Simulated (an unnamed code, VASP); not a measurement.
**InAs in two plane-wave programs**

Wanted: the spread between two codes on one cell, functional and k mesh. The cell is taken from a series of runs on this material, whose earlier steps may have relaxed, scaled, displaced or heated it; both programs get it as it stands.

Calculated with the unnamed code; plane waves, with VASP 6.6.1 beside it; PBEsol.

## Step 1: Starting point

Symmetry: I-4m2, No. 119, tetragonal system. The conventional cell has a = 4.132 Å, b = 4.132 Å, c = 6.353 Å, α = 90.00°, β = 90.00°, γ = 90.00°. As has 4 In at 2.61 Å nearest. In has 4 As at 2.61 Å nearest. Farther neighbours are not listed.

Coordinates:

```cif
data_structure
_symmetry_space_group_name_H-M 'I-4m2'
_symmetry_Int_Tables_number 119
_cell_length_a 4.1322
_cell_length_b 4.1322
_cell_length_c 6.3529
_cell_angle_alpha 90.000
_cell_angle_beta 90.000
_cell_angle_gamma 90.000
_cell_volume 108.48
loop_
_atom_site_label
_atom_site_type_symbol
_atom_site_symmetry_multiplicity
_atom_site_Wyckoff_symbol
_atom_site_fract_x
_atom_site_fract_y
_atom_site_fract_z
_atom_site_occupancy
As1 As 2 b 0.00000 0.00000 0.50000 1
In1 In 2 c 0.50000 0.00000 0.75000 1
```

## Step 2: VASP: zone-centre phonons, PBEsol

Second derivatives magnify differences that forces hide, and they need a tight electronic threshold.

Lines of VASP's logs that name or quote its potential files are left out.

Input file INCAR:

```
SYSTEM = InAs
PREC = Accurate
ENCUT = 500
EDIFF = 1E-08
NELM = 120
ISMEAR = 0
SIGMA = 0.015
LREAL = .FALSE.
ALGO = Normal
GGA = PS
NBANDS = 15
LORBIT = 11
LWAVE = .FALSE.
LCHARG = .FALSE.
ISIF = 2
ISYM = 2
IBRION = 8
LASPH = .TRUE.
GGA_COMPAT = .FALSE.
EFERMI = MIDGAP
KPAR = 2
```

Input file POSCAR:

```
InAs
1.0
    0.0000000000      2.9219191253      3.1764701580
    2.9219191253      0.0000000000      3.1764701580
    2.9219191253      2.9219191253      0.0000000000
As In
1 1
Direct
    0.7499808590      0.7499808590      0.7500108838
    0.9999808590      0.9999808590      0.0000108838
```

Input file KPOINTS:

```
Points of the shifted mesh
1728
Reciprocal
 0.0416666667  0.0416666667  0.0416666667 1
 0.0416666667  0.0416666667  0.1250000000 1
 0.0416666667  0.0416666667  0.2083333333 1
 0.0416666667  0.0416666667  0.2916666667 1
 0.0416666667  0.0416666667  0.3750000000 1
 0.0416666667  0.0416666667  0.4583333333 1
 0.0416666667  0.0416666667  0.5416666667 1
 0.0416666667  0.0416666667  0.6250000000 1
 0.0416666667  0.0416666667  0.7083333333 1
 0.0416666667  0.0416666667  0.7916666667 1
 0.0416666667  0.0416666667  0.8750000000 1
 0.0416666667  0.0416666667  0.9583333333 1
 0.0416666667  0.1250000000  0.0416666667 1
 0.0416666667  0.1250000000  0.1250000000 1
 0.0416666667  0.1250000000  0.2083333333 1
 0.0416666667  0.1250000000  0.2916666667 1
 0.0416666667  0.1250000000  0.3750000000 1
 0.0416666667  0.1250000000  0.4583333333 1
 0.0416666667  0.1250000000  0.5416666667 1
 0.0416666667  0.1250000000  0.6250000000 1
 0.0416666667  0.1250000000  0.7083333333 1
 0.0416666667  0.1250000000  0.7916666667 1
 0.0416666667  0.1250000000  0.8750000000 1
 0.0416666667  0.1250000000  0.9583333333 1
 0.0416666667  0.2083333333  0.0416666667 1
 0.0416666667  0.2083333333  0.1250000000 1
 0.0416666667  0.2083333333  0.2083333333 1
 0.0416666667  0.2083333333  0.2916666667 1
 0.0416666667  0.2083333333  0.3750000000 1
 0.0416666667  0.2083333333  0.4583333333 1
 0.0416666667  0.2083333333  0.5416666667 1
 0.0416666667  0.2083333333  0.6250000000 1
 0.0416666667  0.2083333333  0.7083333333 1
 0.0416666667  0.2083333333  0.7916666667 1
 0.0416666667  0.2083333333  0.8750000000 1
 0.0416666667  0.2083333333  0.9583333333 1
 0.0416666667  0.2916666667  0.0416666667 1
 0.0416666667  0.2916666667  0.1250000000 1
 0.0416666667  0.2916666667  0.2083333333 1
 0.0416666667  0.2916666667  0.2916666667 1
 0.0416666667  0.2916666667  0.3750000000 1
 0.0416666667  0.2916666667  0.4583333333 1
 0.0416666667  0.2916666667  0.5416666667 1
 0.0416666667  0.2916666667  0.6250000000 1
 0.0416666667  0.2916666667  0.7083333333 1
 0.0416666667  0.2916666667  0.7916666667 1
 0.0416666667  0.2916666667  0.8750000000 1
 0.0416666667  0.2916666667  0.9583333333 1
 0.0416666667  0.3750000000  0.0416666667 1
 0.0416666667  0.3750000000  0.1250000000 1
 0.0416666667  0.3750000000  0.2083333333 1
 0.0416666667  0.3750000000  0.2916666667 1
 0.0416666667  0.3750000000  0.3750000000 1
 0.0416666667  0.3750000000  0.4583333333 1
 0.0416666667  0.3750000000  0.5416666667 1
 0.0416666667  0.3750000000  0.6250000000 1
 0.0416666667  0.3750000000  0.7083333333 1
 0.0416666667  0.3750000000  0.7916666667 1
 0.0416666667  0.3750000000  0.8750000000 1
 0.0416666667  0.3750000000  0.9583333333 1
 0.0416666667  0.4583333333  0.0416666667 1
 0.0416666667  0.4583333333  0.1250000000 1
 0.0416666667  0.4583333333  0.2083333333 1
 0.0416666667  0.4583333333  0.2916666667 1
 0.0416666667  0.4583333333  0.3750000000 1
 0.0416666667  0.4583333333  0.4583333333 1
 0.0416666667  0.4583333333  0.5416666667 1
 0.0416666667  0.4583333333  0.6250000000 1
 0.0416666667  0.4583333333  0.7083333333 1
 0.0416666667  0.4583333333  0.7916666667 1
 0.0416666667  0.4583333333  0.8750000000 1
 0.0416666667  0.4583333333  0.9583333333 1
 0.0416666667  0.5416666667  0.0416666667 1
 0.0416666667  0.5416666667  0.1250000000 1
 0.0416666667  0.5416666667  0.2083333333 1
 0.0416666667  0.5416666667  0.2916666667 1
 0.0416666667  0.5416666667  0.3750000000 1
 0.0416666667  0.5416666667  0.4583333333 1
 0.0416666667  0.5416666667  0.5416666667 1
 0.0416666667  0.5416666667  0.6250000000 1
 0.0416666667  0.5416666667  0.7083333333 1
 0.0416666667  0.5416666667  0.7916666667 1
 0.0416666667  0.5416666667  0.8750000000 1
 0.0416666667  0.5416666667  0.9583333333 1
 0.0416666667  0.6250000000  0.0416666667 1
 0.0416666667  0.6250000000  0.1250000000 1
 0.0416666667  0.6250000000  0.2083333333 1
 0.0416666667  0.6250000000  0.2916666667 1
 0.0416666667  0.6250000000  0.3750000000 1
 0.0416666667  0.6250000000  0.4583333333 1
 0.0416666667  0.6250000000  0.5416666667 1
 0.0416666667  0.6250000000  0.6250000000 1
 0.0416666667  0.6250000000  0.7083333333 1
 0.0416666667  0.6250000000  0.7916666667 1
 0.0416666667  0.6250000000  0.8750000000 1
 0.0416666667  0.6250000000  0.9583333333 1
 0.0416666667  0.7083333333  0.0416666667 1
 0.0416666667  0.7083333333  0.1250000000 1
 0.0416666667  0.7083333333  0.2083333333 1
 0.0416666667  0.7083333333  0.2916666667 1
 0.0416666667  0.7083333333  0.3750000000 1
 0.0416666667  0.7083333333  0.4583333333 1
 0.0416666667  0.7083333333  0.5416666667 1
 0.0416666667  0.7083333333  0.6250000000 1
 0.0416666667  0.7083333333  0.7083333333 1
 0.0416666667  0.7083333333  0.7916666667 1
 0.0416666667  0.7083333333  0.8750000000 1
 0.0416666667  0.7083333333  0.9583333333 1
 0.0416666667  0.7916666667  0.0416666667 1
 0.0416666667  0.7916666667  0.1250000000 1
 0.0416666667  0.7916666667  0.2083333333 1
 0.0416666667  0.7916666667  0.2916666667 1
[... 1390 lines left out ...]
 0.8750000000  0.4583333333  0.1250000000 1
 0.8750000000  0.4583333333  0.2083333333 1
 0.8750000000  0.4583333333  0.2916666667 1
 0.8750000000  0.4583333333  0.3750000000 1
 0.8750000000  0.4583333333  0.4583333333 1
 0.8750000000  0.4583333333  0.5416666667 1
 0.8750000000  0.4583333333  0.6250000000 1
 0.8750000000  0.4583333333  0.7083333333 1
 0.8750000000  0.4583333333  0.7916666667 1
 0.8750000000  0.4583333333  0.8750000000 1
 0.8750000000  0.4583333333  0.9583333333 1
 0.8750000000  0.5416666667  0.0416666667 1
 0.8750000000  0.5416666667  0.1250000000 1
 0.8750000000  0.5416666667  0.2083333333 1
 0.8750000000  0.5416666667  0.2916666667 1
 0.8750000000  0.5416666667  0.3750000000 1
 0.8750000000  0.5416666667  0.4583333333 1
 0.8750000000  0.5416666667  0.5416666667 1
 0.8750000000  0.5416666667  0.6250000000 1
 0.8750000000  0.5416666667  0.7083333333 1
 0.8750000000  0.5416666667  0.7916666667 1
 0.8750000000  0.5416666667  0.8750000000 1
 0.8750000000  0.5416666667  0.9583333333 1
 0.8750000000  0.6250000000  0.0416666667 1
 0.8750000000  0.6250000000  0.1250000000 1
 0.8750000000  0.6250000000  0.2083333333 1
 0.8750000000  0.6250000000  0.2916666667 1
 0.8750000000  0.6250000000  0.3750000000 1
 0.8750000000  0.6250000000  0.4583333333 1
 0.8750000000  0.6250000000  0.5416666667 1
 0.8750000000  0.6250000000  0.6250000000 1
 0.8750000000  0.6250000000  0.7083333333 1
 0.8750000000  0.6250000000  0.7916666667 1
 0.8750000000  0.6250000000  0.8750000000 1
 0.8750000000  0.6250000000  0.9583333333 1
 0.8750000000  0.7083333333  0.0416666667 1
 0.8750000000  0.7083333333  0.1250000000 1
 0.8750000000  0.7083333333  0.2083333333 1
 0.8750000000  0.7083333333  0.2916666667 1
 0.8750000000  0.7083333333  0.3750000000 1
 0.8750000000  0.7083333333  0.4583333333 1
 0.8750000000  0.7083333333  0.5416666667 1
 0.8750000000  0.7083333333  0.6250000000 1
 0.8750000000  0.7083333333  0.7083333333 1
 0.8750000000  0.7083333333  0.7916666667 1
 0.8750000000  0.7083333333  0.8750000000 1
 0.8750000000  0.7083333333  0.9583333333 1
 0.8750000000  0.7916666667  0.0416666667 1
 0.8750000000  0.7916666667  0.1250000000 1
 0.8750000000  0.7916666667  0.2083333333 1
 0.8750000000  0.7916666667  0.2916666667 1
 0.8750000000  0.7916666667  0.3750000000 1
 0.8750000000  0.7916666667  0.4583333333 1
 0.8750000000  0.7916666667  0.5416666667 1
 0.8750000000  0.7916666667  0.6250000000 1
 0.8750000000  0.7916666667  0.7083333333 1
 0.8750000000  0.7916666667  0.7916666667 1
 0.8750000000  0.7916666667  0.8750000000 1
 0.8750000000  0.7916666667  0.9583333333 1
 0.8750000000  0.8750000000  0.0416666667 1
 0.8750000000  0.8750000000  0.1250000000 1
 0.8750000000  0.8750000000  0.2083333333 1
 0.8750000000  0.8750000000  0.2916666667 1
 0.8750000000  0.8750000000  0.3750000000 1
 0.8750000000  0.8750000000  0.4583333333 1
 0.8750000000  0.8750000000  0.5416666667 1
 0.8750000000  0.8750000000  0.6250000000 1
 0.8750000000  0.8750000000  0.7083333333 1
 0.8750000000  0.8750000000  0.7916666667 1
 0.8750000000  0.8750000000  0.8750000000 1
 0.8750000000  0.8750000000  0.9583333333 1
 0.8750000000  0.9583333333  0.0416666667 1
 0.8750000000  0.9583333333  0.1250000000 1
 0.8750000000  0.9583333333  0.2083333333 1
 0.8750000000  0.9583333333  0.2916666667 1
 0.8750000000  0.9583333333  0.3750000000 1
 0.8750000000  0.9583333333  0.4583333333 1
 0.8750000000  0.9583333333  0.5416666667 1
 0.8750000000  0.9583333333  0.6250000000 1
 0.8750000000  0.9583333333  0.7083333333 1
 0.8750000000  0.9583333333  0.7916666667 1
 0.8750000000  0.9583333333  0.8750000000 1
 0.8750000000  0.9583333333  0.9583333333 1
 0.9583333333  0.0416666667  0.0416666667 1
 0.9583333333  0.0416666667  0.1250000000 1
 0.9583333333  0.0416666667  0.2083333333 1
 0.9583333333  0.0416666667  0.2916666667 1
 0.9583333333  0.0416666667  0.3750000000 1
 0.9583333333  0.0416666667  0.4583333333 1
 0.9583333333  0.0416666667  0.5416666667 1
 0.9583333333  0.0416666667  0.6250000000 1
 0.9583333333  0.0416666667  0.7083333333 1
 0.9583333333  0.0416666667  0.7916666667 1
 0.9583333333  0.0416666667  0.8750000000 1
 0.9583333333  0.0416666667  0.9583333333 1
 0.9583333333  0.1250000000  0.0416666667 1
 0.9583333333  0.1250000000  0.1250000000 1
 0.9583333333  0.1250000000  0.2083333333 1
 0.9583333333  0.1250000000  0.2916666667 1
 0.9583333333  0.1250000000  0.3750000000 1
 0.9583333333  0.1250000000  0.4583333333 1
 0.9583333333  0.1250000000  0.5416666667 1
 0.9583333333  0.1250000000  0.6250000000 1
 0.9583333333  0.1250000000  0.7083333333 1
 0.9583333333  0.1250000000  0.7916666667 1
 0.9583333333  0.1250000000  0.8750000000 1
 0.9583333333  0.1250000000  0.9583333333 1
 0.9583333333  0.2083333333  0.0416666667 1
 0.9583333333  0.2083333333  0.1250000000 1
 0.9583333333  0.2083333333  0.2083333333 1
 0.9583333333  0.2083333333  0.2916666667 1
 0.9583333333  0.2083333333  0.3750000000 1
 0.9583333333  0.2083333333  0.4583333333 1
 0.9583333333  0.2083333333  0.5416666667 1
 0.9583333333  0.2083333333  0.6250000000 1
 0.9583333333  0.2083333333  0.7083333333 1
 0.9583333333  0.2083333333  0.7916666667 1
 0.9583333333  0.2083333333  0.8750000000 1
 0.9583333333  0.2083333333  0.9583333333 1
 0.9583333333  0.2916666667  0.0416666667 1
 0.9583333333  0.2916666667  0.1250000000 1
 0.9583333333  0.2916666667  0.2083333333 1
 0.9583333333  0.2916666667  0.2916666667 1
 0.9583333333  0.2916666667  0.3750000000 1
 0.9583333333  0.2916666667  0.4583333333 1
 0.9583333333  0.2916666667  0.5416666667 1
 0.9583333333  0.2916666667  0.6250000000 1
 0.9583333333  0.2916666667  0.7083333333 1
 0.9583333333  0.2916666667  0.7916666667 1
 0.9583333333  0.2916666667  0.8750000000 1
 0.9583333333  0.2916666667  0.9583333333 1
 0.9583333333  0.3750000000  0.0416666667 1
 0.9583333333  0.3750000000  0.1250000000 1
 0.9583333333  0.3750000000  0.2083333333 1
 0.9583333333  0.3750000000  0.2916666667 1
 0.9583333333  0.3750000000  0.3750000000 1
 0.9583333333  0.3750000000  0.4583333333 1
 0.9583333333  0.3750000000  0.5416666667 1
 0.9583333333  0.3750000000  0.6250000000 1
 0.9583333333  0.3750000000  0.7083333333 1
 0.9583333333  0.3750000000  0.7916666667 1
 0.9583333333  0.3750000000  0.8750000000 1
 0.9583333333  0.3750000000  0.9583333333 1
 0.9583333333  0.4583333333  0.0416666667 1
 0.9583333333  0.4583333333  0.1250000000 1
 0.9583333333  0.4583333333  0.2083333333 1
 0.9583333333  0.4583333333  0.2916666667 1
 0.9583333333  0.4583333333  0.3750000000 1
 0.9583333333  0.4583333333  0.4583333333 1
 0.9583333333  0.4583333333  0.5416666667 1
 0.9583333333  0.4583333333  0.6250000000 1
 0.9583333333  0.4583333333  0.7083333333 1
 0.9583333333  0.4583333333  0.7916666667 1
 0.9583333333  0.4583333333  0.8750000000 1
 0.9583333333  0.4583333333  0.9583333333 1
 0.9583333333  0.5416666667  0.0416666667 1
 0.9583333333  0.5416666667  0.1250000000 1
 0.9583333333  0.5416666667  0.2083333333 1
 0.9583333333  0.5416666667  0.2916666667 1
 0.9583333333  0.5416666667  0.3750000000 1
 0.9583333333  0.5416666667  0.4583333333 1
 0.9583333333  0.5416666667  0.5416666667 1
 0.9583333333  0.5416666667  0.6250000000 1
 0.9583333333  0.5416666667  0.7083333333 1
 0.9583333333  0.5416666667  0.7916666667 1
 0.9583333333  0.5416666667  0.8750000000 1
 0.9583333333  0.5416666667  0.9583333333 1
 0.9583333333  0.6250000000  0.0416666667 1
 0.9583333333  0.6250000000  0.1250000000 1
 0.9583333333  0.6250000000  0.2083333333 1
 0.9583333333  0.6250000000  0.2916666667 1
 0.9583333333  0.6250000000  0.3750000000 1
 0.9583333333  0.6250000000  0.4583333333 1
 0.9583333333  0.6250000000  0.5416666667 1
 0.9583333333  0.6250000000  0.6250000000 1
 0.9583333333  0.6250000000  0.7083333333 1
 0.9583333333  0.6250000000  0.7916666667 1
 0.9583333333  0.6250000000  0.8750000000 1
 0.9583333333  0.6250000000  0.9583333333 1
 0.9583333333  0.7083333333  0.0416666667 1
 0.9583333333  0.7083333333  0.1250000000 1
 0.9583333333  0.7083333333  0.2083333333 1
 0.9583333333  0.7083333333  0.2916666667 1
 0.9583333333  0.7083333333  0.3750000000 1
 0.9583333333  0.7083333333  0.4583333333 1
 0.9583333333  0.7083333333  0.5416666667 1
 0.9583333333  0.7083333333  0.6250000000 1
 0.9583333333  0.7083333333  0.7083333333 1
 0.9583333333  0.7083333333  0.7916666667 1
 0.9583333333  0.7083333333  0.8750000000 1
 0.9583333333  0.7083333333  0.9583333333 1
 0.9583333333  0.7916666667  0.0416666667 1
 0.9583333333  0.7916666667  0.1250000000 1
 0.9583333333  0.7916666667  0.2083333333 1
 0.9583333333  0.7916666667  0.2916666667 1
 0.9583333333  0.7916666667  0.3750000000 1
 0.9583333333  0.7916666667  0.4583333333 1
 0.9583333333  0.7916666667  0.5416666667 1
 0.9583333333  0.7916666667  0.6250000000 1
 0.9583333333  0.7916666667  0.7083333333 1
 0.9583333333  0.7916666667  0.7916666667 1
 0.9583333333  0.7916666667  0.8750000000 1
 0.9583333333  0.7916666667  0.9583333333 1
 0.9583333333  0.8750000000  0.0416666667 1
 0.9583333333  0.8750000000  0.1250000000 1
 0.9583333333  0.8750000000  0.2083333333 1
 0.9583333333  0.8750000000  0.2916666667 1
 0.9583333333  0.8750000000  0.3750000000 1
 0.9583333333  0.8750000000  0.4583333333 1
 0.9583333333  0.8750000000  0.5416666667 1
 0.9583333333  0.8750000000  0.6250000000 1
 0.9583333333  0.8750000000  0.7083333333 1
 0.9583333333  0.8750000000  0.7916666667 1
 0.9583333333  0.8750000000  0.8750000000 1
 0.9583333333  0.8750000000  0.9583333333 1
 0.9583333333  0.9583333333  0.0416666667 1
 0.9583333333  0.9583333333  0.1250000000 1
 0.9583333333  0.9583333333  0.2083333333 1
 0.9583333333  0.9583333333  0.2916666667 1
 0.9583333333  0.9583333333  0.3750000000 1
 0.9583333333  0.9583333333  0.4583333333 1
 0.9583333333  0.9583333333  0.5416666667 1
 0.9583333333  0.9583333333  0.6250000000 1
 0.9583333333  0.9583333333  0.7083333333 1
 0.9583333333  0.9583333333  0.7916666667 1
 0.9583333333  0.9583333333  0.8750000000 1
 0.9583333333  0.9583333333  0.9583333333 1
```

PAW data sets: As and In_d (PBE family, release 64).

The run is started by

```bash
mpirun -np 2 vasp_std
```

Numbers of over 12 decimals in the logs are rounded to 6 here.

The log of the run:

```text
[banner, memory and clock lines left out]
running    2 mpi-ranks, on    1 nodes
[...]
|                                                                             |
|               ----> ADVICE to this user running VASP <----                  |
|                                                                             |
|     You enforced a specific xc type in the INCAR file but a different       |
|     [... a line on the potential file left out ...]
|     I HOPE YOU KNOW WHAT YOU ARE DOING!                                     |
|                                                                             |

 LDA part: xc-table for (Slater+PW92), standard interpolation
 POSCAR, INCAR and KPOINTS ok, starting setup
[...]
entering main loop
       N       E                     dE             d eps       ncg     rms          rms(c)
DAV:   1     0.111906001278E+03    0.11191E+03   -0.82234E+03 52148   0.127E+03
DAV:   2    -0.107953417556E+01   -0.11299E+03   -0.10865E+03 55718   0.301E+02
DAV:   3    -0.855585633739E+01   -0.74763E+01   -0.74334E+01 67576   0.787E+01
DAV:   4    -0.874317842089E+01   -0.18732E+00   -0.18727E+00 62718   0.138E+01
[...]
DAV:  14    -0.844419849436E+01    0.95484E-07   -0.64534E-08 63540   0.264E-03    0.144E-03
DAV:  15    -0.844419854583E+01   -0.51466E-07   -0.31120E-09 46220   0.785E-04    0.478E-04
DAV:  16    -0.844419855316E+01   -0.73323E-08   -0.12793E-09 32899   0.356E-04
   1 F= -.84441986E+01 E0= -.84441986E+01  d E =-.137868E-51
 Linear response reoptimize wavefunctions to high precision
DAV:   1    -0.844419855707E+01   -0.39124E-08   -0.92508E-10 50105   0.244E-04
[...]
RE_READ_KPOINTS: the total number of non zero k-points in the full Brillouine z
 one has changed        3456        6912
 trying to continue but this does not look good at all
       N       E                     dE             d eps       ncg     rms          rms(c)
RMM:   1    -0.232834511649E+00   -0.23283E+00   -0.80701E-02 69882   0.498E+00
RMM:   2    -0.235463929908E+00   -0.26294E-02   -0.13869E-02 88347   0.106E+00    0.771E-02
RMM:   3    -0.235401277698E+00    0.62652E-04   -0.16034E-03 95898   0.327E-01    0.380E-02
RMM:   4    -0.235193396020E+00    0.20788E-03   -0.14338E-04 98025   0.108E-01    0.204E-02
[...]
RMM:  11    -0.235139036090E+00   -0.26727E-07    0.16334E-07112308   0.144E-04    0.121E-05
RMM:  12    -0.235139084184E+00   -0.48094E-07    0.92208E-08103042   0.796E-05    0.181E-05
RMM:  13    -0.235139085766E+00   -0.15820E-08    0.50238E-08114102   0.435E-05    0.816E-06
 first order change of Fermi-energy   0.18121E+00
 force on displaced ion       2 direction 1 :  -7.757   0.000  -0.000
 Linear response progress:
  Degree of freedom:   4/  4
 RE_READ_KPOINTS: the total number of non zero k-points in the full Brillouine z
 one has changed        3456        6912
 trying to continue but this does not look good at all
       N       E                     dE             d eps       ncg     rms          rms(c)
RMM:   1    -0.233682670830E+00   -0.23368E+00   -0.95841E-02 69964   0.484E+00
RMM:   2    -0.236073918480E+00   -0.23912E-02   -0.13573E-02 88458   0.105E+00    0.816E-02
RMM:   3    -0.236043703194E+00    0.30215E-04   -0.15330E-03 95461   0.322E-01    0.428E-02
RMM:   4    -0.235860839538E+00    0.18286E-03   -0.15299E-04 98196   0.110E-01    0.213E-02
[...]
RMM:  11    -0.235843258308E+00    0.26693E-07    0.23380E-07108854   0.157E-04    0.148E-05
RMM:  12    -0.235843309941E+00   -0.51632E-07    0.14278E-07104628   0.859E-05    0.178E-05
RMM:  13    -0.235843307497E+00    0.24436E-08    0.84633E-08113001   0.466E-05    0.345E-06
 first order change of Fermi-energy  -0.45761E+00
 force on displaced ion       2 direction 3 :  -0.000  -0.000  -8.409
 Linear response finished
```

[end of part 1 of 2]

[Lines on the potential files, build, host, timing and source positions are cut from VASP's logs without a mark.]

[Logs are printed without paths, hosts, clocks, repeated set-up lines and the standing remarks that a program may print on its own settings, such as how far it seeks lower states.]

[Hosts, paths, dates, database ids (printed as entryN), source tags and the programs' standing remarks are cut or masked in the printed files.]

[VASP runs that did not converge can be left out without a line of their own.]
